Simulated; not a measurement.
FeO2 under changes of volume

One of the cells (12.715 Å³/atom); the others are scaled copies at fixed shape and fractional positions:

```
CELL_PARAMETERS angstrom
1.49585 0.86363 4.92114
-1.49585 0.86363 4.92114
0.00000 -1.72726 4.92114
ATOMIC_POSITIONS crystal
Fe 0.50000 0.50000 0.50000
O 0.23208 0.23208 0.23208
O 0.76792 0.76792 0.76792
```

The cell comes from a database or a generator and needn't be the stable form of this composition.

```yaml
Program: an electronic-structure code
Functional: PBE
Potentials_or_basis: all-electron LAPW, scalar-relativistic
Cutoff: 420 eV (chosen from the basis error)
Basis_error_allowed: 0.001 eV/atom
k_mesh: 10 × 10 × 10
Occupations: fermi-dirac, width 0.05 eV
Spin: collinear spin, ferromagnetic start
Starting_moments: "[3.0, 0.0, 0.0] μB"
```

| volume (Å³/atom) | energy over the lowest point (meV/atom) | pressure (GPa) | largest force (eV/Å) |
| --- | --- | --- | --- |
| 11.952 | 0.00 | -12.5 | 0.687 |
| 12.206 | 22.06 | -15.1 | 0.906 |
| 12.461 | 47.95 | -17.3 | 1.106 |
| 12.715 | ? | ? | ? |
| 12.969 | 109.32 | -21.0 | 1.453 |
| 13.224 | 143.87 | -21.9 | 1.456 |
| 13.478 | 179.42 | -23.1 | 1.593 |

Task: What does the run at 12.715 Å³/atom give?

Result: Energy over the lowest point 77.17 meV/atom; pressure -19.3 GPa; largest force 1.288 eV/Å.

Worked out: A Birch-Murnaghan fit of order 3 (a polynomial in V^(-2/3)) to the other rows has no minimum within the range. It gives 77.39 meV/atom at 12.715 Å³/atom, against the run's 77.17, and -dE/dV = -19.4 GPa, against -19.3.

Energies are extrapolated to zero smearing.

Caveats: a cell with one magnetic atom can't hold antiferromagnetic order, which such compounds often take; forces of over 1 eV/Å show positions far from the minimum, so gaps and moduli don't describe the material at rest (some runs).

Timing: 7 timed runs behind this (PBE single point; inputs of 3 atoms) needed 38 s to 2.4 min of wall time each (median 42 s), on 4 threads of Intel Xeon Platinum 8259CL (Skylake/Cascade Lake). Launch command: `dft run input.yaml --threads 4 --pin off --max-ram 12288MiB --backend cpu --events-out ev --progress --plain --runs-dir out`. The hosts were shared with other jobs. The program was a development build.
